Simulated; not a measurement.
**LiCl: stacking-fault energy from two polytypes**

Theory: DFT PBE, scalar-relativistic, plane waves, PAW. Settings: cutoff 420 eV, Γ-centred meshes spaced at most about 0.3 Å⁻¹ (2π included), Gaussian smearing. No spin polarisation.

All energies are static (0 K, no zero-point motion).

| form | space group | cell | V (Å³/atom) | gap on mesh (eV) | source |
| --- | --- | --- | --- | --- | --- |
| zinc blende | F-43m (No. 216) | a = 5.516 Å | 20.97 | 5.96 | invented |
| wurtzite | P6_3mc (No. 186) | a = 3.925 Å, c = 6.289 Å | 20.98 | 5.94 | Materials Project |

Question: Which stacking is lower, and by how much per atom?

Answer: The wurtzite form, by 4.3 meV/atom. The wurtzite cell has c/a = 1.602, below the ideal 1.633.

Question: Estimate the energy of the basal fault I1, the one with a single cubic-stacked layer, in the wurtzite form, counting only the coupling of neighbouring layers.

Answer: Give each double layer a label, c where its two neighbours sit on different positions and h where they sit on the same. The zinc blende form is all c and the wurtzite form all h, so turning one layer from h to c costs the energy difference per pair of atoms: 4.3 × 2 = 8.6 meV. The I1 fault holds one c layer; the I2 fault holds two. One pair of atoms covers A = (√3/2)·a² with a = 3.925 Å, so A = 13.342 Å². Then γ = 1 × 8.6 meV / 13.342 Å² = 0.64 meV/Å², and with 1 meV/Å² = 16.022 mJ/m² that is 10 mJ/m². I2 costs about twice that. Couplings to farther layers and the strain of holding the other stacking on the host's lattice are left out.

Kohn–Sham gaps at this level usually fall short of measured ones.
